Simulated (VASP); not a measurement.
CaPd:

```xyz
2
Lattice="3.5057 0.0000 0.0000 0.0000 3.5057 0.0000 0.0000 0.0000 3.5057" Properties=species:S:1:pos:R:3 pbc="T T T"
Ca    0.0000    0.0000    0.0000
Pd    1.7528    1.7528    1.7528
```

The cell comes from a database or a generator and needn't be the stable form of this composition.

```yaml
Program: VASP 6.6.1
Task: relaxation of cell and atoms
Functional: PBE
Potentials_or_basis: VASP PAW PBE potentials, release 64 (Ca_sv, Pd)
Cutoff: 600 eV
k_mesh: 6 × 6 × 6
Occupations: fermi-dirac, width 0.1 eV
Spin: no spin polarisation
```

At the start: pressure 2.1 GPa; volume 21.54 Å³/atom.

**Question.** Where does the relaxation end?

**Answer.** Over 3 steps the energy falls by 5.1 meV/atom and the volume is 22.32 Å³/atom (+3.6 %); space group Pm-3m (No. 221, to 0.05 Å).

Step by step:
```csv
step,energy change (eV),largest force (eV/Å),pressure (GPa),volume (Å³)
1,0.0000,0.0000,2.14,43.08
2,-0.0099,0.0000,-0.31,44.90
3,-0.0101,0.0000,0.00,44.65
```

Final structure:
```xyz
2
Lattice="3.5476 0.0000 0.0000 0.0000 3.5476 0.0000 0.0000 0.0000 3.5476" Properties=species:S:1:pos:R:3 pbc="T T T"
Ca    0.0000    0.0000    0.0000
Pd    1.7738    1.7738    1.7738
```

Cost: the PBE cell relaxation behind this (2 atoms in its input) took 22 s of wall time on one MPI rank of Intel Xeon Platinum 8559C (Emerald Rapids). Launch command: `mpirun -np 1 vasp_std > vasp.out`. The host was shared, so the time is rough.
